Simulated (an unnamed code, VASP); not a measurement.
Given: the input of a run of VASP 6.6.1 on NbH2.

File INCAR:

```
  ALGO = Normal
  EDIFF = 1E-7
  ENCUT = 520
  GGA = PE
  ISIF = 2
  ISMEAR = -1
  LASPH = True
  LCHARG = False
  LREAL = False
  LWAVE = False
  NBANDS = 14
  NELM = 60
  PREC = Accurate
  SIGMA = 0.05
```

The input KPOINTS:

```
k-points
0
Gamma
  10 10 10
```

The input POSCAR:

```
NbH2
1.0
    0.0000000000      2.2815000000      2.2815000000
    2.2815000000      0.0000000000      2.2815000000
    2.2815000000      2.2815000000      0.0000000000
Nb H
1 2
Direct
    0.0000000000      0.0000000000      0.0000000000
    0.7500000000      0.7500000000      0.7500000000
    0.2500000000      0.2500000000      0.2500000000
```

Potentials or basis: VASP PAW PBE potentials, release 64 (Nb_sv, H).

Launch:

```sh
$ cat potpaw_PBE.64/Nb_sv/POTCAR potpaw_PBE.64/H/POTCAR > POTCAR
$ mpirun -np 1 vasp_std > vasp.out
```

Task: Translate it to the unnamed code. Potentials there: unnamed-code PAW.

Result: As run (the cutoff follows the program's own potentials):

The input input.yaml:

```yaml
crystal:
  lattice:
    - [0.0, 2.2815, 2.2815]
    - [2.2815, 0.0, 2.2815]
    - [2.2815, 2.2815, 0.0]
  atoms:
    - { symbol: Nb, position: [0.0, 0.0, 0.0] }
    - { symbol: H, position: [0.75, 0.75, 0.75] }
    - { symbol: H, position: [0.25, 0.25, 0.25] }
hamiltonian:
  xc: pbe
  pseudopotentials: { kind: paw }
kpoints:
  mp_grid: { grid: [10, 10, 10] }
scf:
  occupations: { method: fermi_dirac, width: 0.05 }
output:
  forces: true
  stress: true
  eigenvalues: true
```

Potentials or basis: unnamed-code PAW.

Command:

```sh
$ dft run input.yaml --threads 2 --pin off --max-ram 5120MiB --backend cpu --events-out ev --progress --plain --runs-dir out
```

Both were run:

|  | VASP | unnamed code | unnamed code less VASP |
| --- | --- | --- | --- |
| gap on the k mesh at the Fermi level (eV) | none | none | - |
| pressure (GPa) | -0.9 | -0.4 | +0.46 |

A gap of «none» marks a metal or a gap that the smearing closes.

Time and hardware:

- unnamed code: 0.91 s of wall time on 2 threads of an Arm Neoverse N1, started by `dft run input.yaml --threads 2 --pin off --max-ram 5120MiB --backend cpu --events-out ev --progress --plain --runs-dir out`.

Each time is that of a single run on a shared host, so it is rough. A run may also have computed things that aren't shown. The unnamed code was a development build. These times show the scale of the cost.
